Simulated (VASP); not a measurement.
# SiS2 (I-42d) in VASP: further runs

Runs on SiS2. Level: r2SCAN. Tasks: single point.

Everything below comes from runs of VASP 6.6.1. Logs are shortened: lines on timing, memory, paths and dates and some standing lists are left out, and cuts for length are marked.

## (1) The structure

Symmetry: I-42d, No. 122, tetragonal system. The conventional cell has a = 5.559 Å, b = 5.559 Å, c = 8.674 Å, α = 90.00°, β = 90.00°, γ = 90.00°. S (site symmetry 2) is surrounded by 2 Si at 2.14 Å. Si (site symmetry -4) is surrounded by 4 S at 2.14 Å.

The cell comes from a database or a generator and needn't be the stable form of this composition.

## (2) Single point, r2SCAN

Input file INCAR:

```
SYSTEM = SiS2
PREC = Low ; ENCUT = 460
EDIFF = 1E-6 ; ISMEAR = 0
SIGMA = 0.05 ; LREAL = .FALSE.
LASPH = .TRUE. ; NELM = 100
ALGO = Normal ; ISIF = 2
LWAVE = .FALSE. ; LCHARG = .FALSE.
METAGGA = R2SCAN ; LMIXTAU = .TRUE.
ADDGRID = .FALSE.
```

Input file KPOINTS:

```
Automatic mesh
0
G
  4 4 4
  0 0 0
```

Input file POSCAR:

```
SiS2
1.0
   -2.7796146958      2.7796146958      4.3369798791
    2.7796146958     -2.7796146958      4.3369798791
    2.7796146958      2.7796146958     -4.3369798791
S Si
4 2
Direct
    0.6579888700      0.6250000000      0.5329888700
    0.3750000000      0.9079888700      0.0329888700
    0.8750000000      0.3420111300      0.9670111300
    0.0920111300      0.1250000000      0.4670111300
    0.0000000000      0.0000000000      0.0000000000
    0.7500000000      0.2500000000      0.5000000000
```

Potentials or basis: VASP PAW PBE potentials, release 64 (S, Si).

Command:

```bash
$ cat potpaw_PBE.64/S/POTCAR potpaw_PBE.64/Si/POTCAR > POTCAR
$ mpirun -np 1 vasp_std > vasp.out
```

OUTCAR:

```text
SYSTEM = SiS2
   PREC = Low
   ENCUT = 460
   EDIFF = 1E-6
   ISMEAR = 0
   LREAL = .FALSE.
   LASPH = .TRUE.
   NELM = 100
   ISIF = 2
   METAGGA = R2SCAN

 Found     13 irreducible k-points:

 Following reciprocal coordinates:
            Coordinates               Weight
  0.000000  0.000000  0.000000      1.000000
  0.250000  0.000000 -0.000000      8.000000
  0.500000  0.000000 -0.000000      4.000000
  0.250000  0.250000 -0.000000      8.000000
  0.500000  0.250000 -0.000000     16.000000
 -0.250000  0.250000  0.000000      4.000000
   k-points           NKPTS =     13   k-points in BZ     NKDIM =     13   number of bands    NBANDS=     20
   number of dos      NEDOS =    301   number of ions     NIONS =      6
   total plane-waves  NPLWV =  32768
   dimension x,y,z NGX =    32 NGY =   32 NGZ =   32
   dimension x,y,z NGXF=    32 NGYF=   32 NGZF=   32
   ions per type =               4   2
   NGX,Y,Z   is equivalent  to a cutoff of   9.09,  9.09,  9.09 a.u.
   NGXF,Y,Z  is equivalent  to a cutoff of   9.09,  9.09,  9.09 a.u.
 SYSTEM =  SiS2
   PREC   = low       normal or accurate (medium, high low for compatibility)
   ISTART =      0    job   : 0-new  1-cont  2-samecut
   ICHARG =      2    charge: 1-file 2-atom 10-const
   ISPIN  =      1    spin polarized calculation?
   LNONCOLLINEAR =      F non collinear calculations
   LSORBIT =      F    spin-orbit coupling
   LASPH  =      T    aspherical Exc in radial PAW
   ENCUT  =  460.0 eV  33.81 Ry    5.81 a.u.  10.24 10.24 10.24*2*pi/ulx,y,z
   NELM   =    100;   NELMIN=  2; NELMDL= -5     # of ELM steps
   EDIFF  = 0.1E-05   stopping-criterion for ELM
   LREAL  =      F    real-space projection
   EDIFFG = 0.1E-04   stopping-criterion for IOM
   NSW    =      0    number of steps for IOM
   IBRION =     -1    ionic relax: 0-MD 1-quasi-New 2-CG
   NFREE  =      0    steps in history (QN), initial steepest desc. (CG)
   ISIF   =      2    stress and relaxation
   ISYM   =      2    0-nonsym 1-usesym 2-fastsym
   POTIM  = 0.5000    time-step for ionic-motion
   TEBEG  =    0.0;   TEEND  =   0.0 temperature during run
   PSTRESS=    0.0 pullay stress
   NELECT =      32.0000    total number of electrons
   NUPDOWN=      -1.0000    fix difference up-down
   EMIN   =  10.00;   EMAX   =-10.00  energy-range for DOS
   EFERMI =   0.00;   METHOD = LEGACY
   ISMEAR =     0;   SIGMA  =   0.05  broadening in eV -4-tet -1-fermi 0-gaus
   EFERMI_NEDOS =   21; number of points for ismear=-14 and -15
   IALGO  =     38    algorithm
   IMIX   =      4    mixing-type and parameters
     AMIX     =   0.40;   BMIX     =  1.00
     AMIX_MAG =   1.60;   BMIX_MAG =  1.00
  volume/ion in A,a.u.               =      22.34       150.75
  Fermi-wavevector in a.u.,A,eV,Ry     =   1.015592  1.919191 14.033419  1.031427
  Thomas-Fermi vector in A             =   2.148887
   LORBIT       =      0    0 simple, 1 ext, 2 COOP (PROOUT), +10 PAW based schemes
   METAGGA = R2SCAN    functional components
   LHFCALC =     F    Hartree Fock is set to
   AEXX    =    0.0000 exact exchange contribution
   IVDW    =     0    specifies the selected vdW correction
   LEPSILON=     F    determine dielectric tensor
   LRPA    =     F    only Hartree local field effects (RPA)
 non-spin polarized calculation
 Gauss-broadening in eV      SIGMA  =   0.05
  energy-cutoff  :      460.00
  volume of cell :      134.03
 maximum number of plane-waves:      3028
   NGX = 21   NGY = 21   NGZ = 21

 number of electron      32.0000620 magnetization

 Free energy of the ion-electron system (eV)
  ---------------------------------------------------
  ext. energy  EPLUGINS =         0.00000000
  ---------------------------------------------------
  free energy    TOTEN  =       -54.06270398 eV

  energy without entropy =      -54.06270398  energy(sigma->0) =      -54.06270398

 E-fermi :   2.5378     XC(G=0):  -9.2567

 val. band max:        2.2663195478   @ k =  -0.2500   0.5000   0.2500
 cond. band min:       5.9644036134   @ k =   0.0000   0.0000   0.0000
 fundamental gap:      3.6980840656
 Fermi energy:         2.5378336957

 k-point     1 :       0.0000    0.0000    0.0000
  band No.  band energies     occupation
      1     -12.3932      2.00000
      2      -9.9516      2.00000
      3      -9.9516      2.00000
      4      -9.4377      2.00000
      5      -6.2441      2.00000
      6      -2.6190      2.00000
[... 12 lines left out ...]
     19       7.2608      0.00000
     20       8.5510      0.00000

 k-point     2 :       0.2500    0.0000   -0.0000
  band No.  band energies     occupation
      1     -12.1709      2.00000
      2     -10.2765      2.00000
      3      -9.9960      2.00000
      4      -9.6262      2.00000
      5      -5.8239      2.00000
      6      -3.0480      2.00000
[... 12 lines left out ...]
     19       7.5157      0.00000
     20       8.0801      0.00000

 k-point     3 :       0.5000    0.0000   -0.0000
  band No.  band energies     occupation
      1     -11.8179      2.00000
      2     -10.7838      2.00000
      3     -10.0164      2.00000
      4      -9.7485      2.00000
      5      -5.3993      2.00000
      6      -3.2703      2.00000
[... 12 lines left out ...]
     19       7.4442      0.00000
     20       7.8472      0.00000

 k-point     4 :       0.2500    0.2500   -0.0000
  band No.  band energies     occupation
      1     -11.8524      2.00000
      2     -10.6602      2.00000
      3     -10.0558      2.00000
      4      -9.8099      2.00000
      5      -5.3139      2.00000
      6      -3.5717      2.00000
[... 12 lines left out ...]
     19       7.4316      0.00000
     20       7.7552      0.00000

 k-point     5 :       0.5000    0.2500   -0.0000
  band No.  band energies     occupation
      1     -11.6768      2.00000
      2     -10.8877      2.00000
      3     -10.0532      2.00000
      4      -9.8280      2.00000
      5      -5.1452      2.00000
      6      -3.9044      2.00000
[... 12 lines left out ...]
     19       7.4415      0.00000
     20       7.7796      0.00000

 k-point     6 :      -0.2500    0.2500    0.0000
  band No.  band energies     occupation
      1     -12.0823      2.00000
      2     -10.4099      2.00000
      3     -10.0141      2.00000
      4      -9.6316      2.00000
      5      -5.7224      2.00000
      6      -3.5380      2.00000
[... 12 lines left out ...]
     19       7.7623      0.00000
     20       8.2498      0.00000

 [... further k-points ...]
[... 5 lines left out ...]
  --------------------------------------------------------------------------------------
  -------------------------------------------------------------------------------------
  Total       -0.0556761     -0.0556761      0.0251850      0.0000000      0.0000000      0.0000000
  in kB       -0.6655228     -0.6655228      0.3010477      0.0000000      0.0000000      0.0000000
  external PRESSURE =      -0.3433326 kB  Pullay stress =       0.0000000 kB

 VOLUME and BASIS-vectors are now :
 -----------------------------------------------------------------------------
  energy-cutoff  :      460.00
  volume of cell :      134.03
      direct lattice vectors                 reciprocal lattice vectors
    -2.779614696  2.779614696  4.336979879     0.000000000  0.179881046  0.115287600
     2.779614696 -2.779614696  4.336979879     0.179881046  0.000000000  0.115287600
     2.779614696  2.779614696 -4.336979879     0.179881046  0.179881046  0.000000000

 POSITION                                       TOTAL-FORCE (eV/Angst)
 -----------------------------------------------------------------------------------
      1.38981      1.57320      3.25273         0.000000     -0.014494     -0.000000
      1.57320     -1.38981      5.42122        -0.014494     -0.000000     -0.000000
      1.20641      4.16942      1.08424         0.014494      0.000000      0.000000
      1.38981      1.20641     -1.08424         0.000000      0.014494      0.000000
      0.00000      0.00000      0.00000         0.000000      0.000000      0.000000
     -0.00000      2.77961      2.16849         0.000000     -0.000000      0.000000
 -----------------------------------------------------------------------------------
    total drift:                                0.000088      0.000088     -0.000786

  FREE ENERGIE OF THE ION-ELECTRON SYSTEM (eV)
  ---------------------------------------------------
  free  energy   TOTEN  =       -54.0627039817 eV

  energy  without entropy=      -54.0627039817  energy(sigma->0) =      -54.06270398
```

OSZICAR:

```text
N       E                     dE             d eps       ncg     rms          rms(c)
DAV:   1     0.130977331854E+03    0.13098E+03   -0.12765E+04   520   0.123E+03
DAV:   2    -0.493084628863E+02   -0.18029E+03   -0.17435E+03   752   0.220E+02
DAV:   3    -0.607433147450E+02   -0.11435E+02   -0.11375E+02   628   0.634E+01
[... 12 lines left out ...]
DAV:  16    -0.540626760296E+02   -0.23951E-03   -0.95482E-05   564   0.985E-02    0.142E-02
DAV:  17    -0.540626931636E+02   -0.17134E-04   -0.33560E-05   568   0.553E-02    0.314E-03
DAV:  18    -0.540627022195E+02   -0.90558E-05   -0.45361E-06   580   0.220E-02    0.163E-03
DAV:  19    -0.540627035740E+02   -0.13546E-05   -0.40100E-07   352   0.670E-03    0.800E-04
DAV:  20    -0.540627039817E+02   -0.40764E-06   -0.17452E-07   288   0.420E-03
   1 F= -.54062704E+02 E0= -.54062704E+02  d E =-.551595E-15
```

stdout:

```text
POSCAR found type information on POSCAR S Si
 POSCAR found :  2 types and       6 ions
 scaLAPACK will be used
 -----------------------------------------------------------------------------
|                                                                             |
|                                                                             |
|     You enforced a specific xc type in the INCAR file but a different       |
|     I HOPE YOU KNOW WHAT YOU ARE DOING!                                     |
|                                                                             |
 -----------------------------------------------------------------------------

 LDA part: xc-table for (None), standard interpolation
 POSCAR, INCAR and KPOINTS ok, starting setup
 FFT: planning ... GRIDC
 FFT: planning ... GRID_SOFT
 FFT: planning ... GRID
 WAVECAR not read
 entering main loop
```

Run time: 27 s. Hardware: 1 thread of Intel Xeon 6975P-C (Granite Rapids), shared host; peak memory 0.14 GiB.

These settings aren't checked as converged: the numbers below hold their error.

Results:

* Free energy: -54.0627 eV
* Pressure: 0.0 GPa
* Largest force: 0.014 eV/Å
* Band gap on the k mesh: 3.70 eV, indirect (least direct gap 3.72 eV)

Caveat: the PAW data sets were made with another functional, which shifts forces and pressure a little.

## (3) Single point, r2SCAN

INCAR is that of step 2.

KPOINTS is that of step 2.

Input file POSCAR:

```
SiS2
1.0
   -2.7796146958      2.7796146958      4.3369798791
    2.7796146958     -2.7796146958      4.3369798791
    2.7796146958      2.7796146958     -4.3369798791
S Si
4 2
Direct
    0.6525810000      0.6317180000      0.5363740000
    0.3806210000      0.9097170000      0.0530570000
    0.8524550000      0.3049460000      0.9274980000
    0.0943080000      0.1160910000      0.4721760000
   -0.0045980000      0.0174430000      0.0215570000
    0.7224980000      0.2493950000      0.4768160000
```

Potentials or basis: VASP PAW PBE potentials, release 64 (S, Si).

Command:

```bash
$ cat potpaw_PBE.64/S/POTCAR potpaw_PBE.64/Si/POTCAR > POTCAR
$ mpirun -np 1 vasp_std > vasp.out
```

OUTCAR:

```text
SYSTEM = SiS2
   PREC = Low
   ENCUT = 460
   EDIFF = 1E-6
   ISMEAR = 0
   LREAL = .FALSE.
   LASPH = .TRUE.
   NELM = 100
   ISIF = 2
   METAGGA = R2SCAN

 Found     36 irreducible k-points:

 Following reciprocal coordinates:
            Coordinates               Weight
  0.000000  0.000000  0.000000      1.000000
  0.250000  0.000000 -0.000000      2.000000
  0.000000  0.250000 -0.000000      2.000000
  0.000000  0.250000 -0.250000      2.000000
  0.250000  0.000000 -0.250000      2.000000
  0.500000  0.000000 -0.000000      1.000000
   k-points           NKPTS =     36   k-points in BZ     NKDIM =     36   number of bands    NBANDS=     20
   number of dos      NEDOS =    301   number of ions     NIONS =      6
   total plane-waves  NPLWV =  32768
   dimension x,y,z NGX =    32 NGY =   32 NGZ =   32
   dimension x,y,z NGXF=    32 NGYF=   32 NGZF=   32
   ions per type =               4   2
   NGX,Y,Z   is equivalent  to a cutoff of   9.09,  9.09,  9.09 a.u.
   NGXF,Y,Z  is equivalent  to a cutoff of   9.09,  9.09,  9.09 a.u.
 SYSTEM =  SiS2
   PREC   = low       normal or accurate (medium, high low for compatibility)
   ISTART =      0    job   : 0-new  1-cont  2-samecut
   ICHARG =      2    charge: 1-file 2-atom 10-const
   ISPIN  =      1    spin polarized calculation?
   LNONCOLLINEAR =      F non collinear calculations
[... 54 lines left out ...]

 val. band max:        2.2932209042   @ k =   0.5000   0.5000   0.2500
 cond. band min:       5.8992891006   @ k =   0.0000   0.0000   0.0000
 fundamental gap:      3.6060681963
 Fermi energy:         2.5418150713

 k-point     1 :       0.0000    0.0000    0.0000
  band No.  band energies     occupation
      1     -12.5400      2.00000
      2     -10.1532      2.00000
      3      -9.9372      2.00000
      4      -9.5381      2.00000
      5      -6.3601      2.00000
      6      -2.8233      2.00000
[... 127 lines left out ...]
     19       7.5945      0.00000
     20       7.8542      0.00000

 [... further k-points ...]
[... 5 lines left out ...]
  --------------------------------------------------------------------------------------
  -------------------------------------------------------------------------------------
  Total        2.8615924      1.4012943      1.9290384      1.9406138     -0.9182393      1.8458653
  in kB       34.2059586     16.7503288     23.0587020     23.1970678    -10.9761457     22.0644944
  external PRESSURE =      24.6716632 kB  Pullay stress =       0.0000000 kB

 VOLUME and BASIS-vectors are now :
 -----------------------------------------------------------------------------
  energy-cutoff  :      460.00
  volume of cell :      134.03
      direct lattice vectors                 reciprocal lattice vectors
    -2.779614696  2.779614696  4.336979879     0.000000000  0.179881046  0.115287600
     2.779614696 -2.779614696  4.336979879     0.179881046  0.000000000  0.115287600
     2.779614696  2.779614696 -4.336979879     0.179881046  0.179881046  0.000000000

 POSITION                                       TOTAL-FORCE (eV/Angst)
 -----------------------------------------------------------------------------------
      1.43292      1.54890      3.24374         0.004958      0.251363     -0.044566
      1.61816     -1.32321      5.36606        -0.930450     -1.736345     -1.031540
      1.05622      4.09995      0.99708         2.102570     -0.566864      0.733535
      1.37302      1.25192     -1.13532         0.836792     -0.821061     -0.324653
     -2.65843      2.77827      4.29920        -2.054123      0.991491     -0.436221
      0.01032      2.64041      2.14714         0.040253      1.881416      1.103444
 -----------------------------------------------------------------------------------
    total drift:                               -0.016750     -0.011344     -0.009473

  FREE ENERGIE OF THE ION-ELECTRON SYSTEM (eV)
  ---------------------------------------------------
  free  energy   TOTEN  =       -53.5568062787 eV

  energy  without entropy=      -53.5568062787  energy(sigma->0) =      -53.55680628
```

Wall time 65 s (1 thread of Intel Xeon 6975P-C (Granite Rapids), shared host); peak memory 0.17 GiB.

The run converged, but some of its settings lie outside the range that counts as converged, so its numbers aren't taken as properties of the crystal.

What came out:

```
Free energy            : -53.5568 eV
Pressure               : 2.5 GPa
Largest force          : 2.322 eV/Å
Band gap on the k mesh : 3.61 eV, indirect (least direct gap 3.63 eV)
```

Caveat: the PAW data sets were made with another functional, which shifts forces and pressure a little.
